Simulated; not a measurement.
**Rb2CdI4: I-127 nuclear quadrupole resonance**

Cell: a computed structure from the Materials Project (it need not be an observed phase), atoms as given.

Space group P2_1/m (No. 11); a = 8.2156, b = 8.4103, c = 10.1595 Å, β = 108.40°.

```csv
site,Wyckoff,site symmetry,x,y,z
Rb1,2e,m,0.2164,0.2500,0.5523
Rb3,2e,m,0.2567,0.2500,0.0662
Cd,2e,m,0.7755,0.2500,0.6998
I7,2e,m,0.5895,0.2500,0.4166
I9,4f,1,0.9930,0.0071,0.2390
I13,2e,m,0.5779,0.2500,0.8788
```

One atom of each set is listed.

Level of theory: DFT, r2SCAN, plane waves and PAW, scalar-relativistic, 500 eV cutoff, Γ-centred 4×4×3 k-points, Fermi–Dirac smearing 0.02 eV.

I-127: I = 5/2, Q = -688.2 mb (year-2017 value). Static lattice, zero field.

Question: At which frequencies do the I-127 NQR lines lie?

Answer: For I = 5/2 and η = 0 the lines are 3|C_Q|/20 and twice that; η pulls their ratio below 2.

| site | atoms | V_zz (10²¹ V/m²) | C_Q (MHz) | η | line frequencies (MHz) |
| --- | --- | --- | --- | --- | --- |
| I7 | 2 | 35.7 | -594 | 0.04 | 89.2, 178.0 |
| I9 | 4 | 27.4 | -457 | 0.02 | 68.5, 136.9 |
| I13 | 2 | 35.9 | -597 | 0.08 | 90.1, 178.9 |

At I7, I9 and I13 V_zz points along its bond to Cd (within 4°) in each case.

Without spin–orbit coupling the gradients at and beside I can be off by some per cent, at some sites by more. With these PAW files V_zz is typically within 2 to 3 % of all-electron values, but misses above 10 % occur on I.

Timing: the run behind this (14 atoms in its input) took 2.8 min on one thread of Intel Xeon 6975P-C (Granite Rapids). The command was `dft run input.yaml --threads 1 --pin off --max-ram 2560MiB --backend cpu --events-out ev --progress --plain --runs-dir out`. The host was shared with other jobs. The program was a development build.
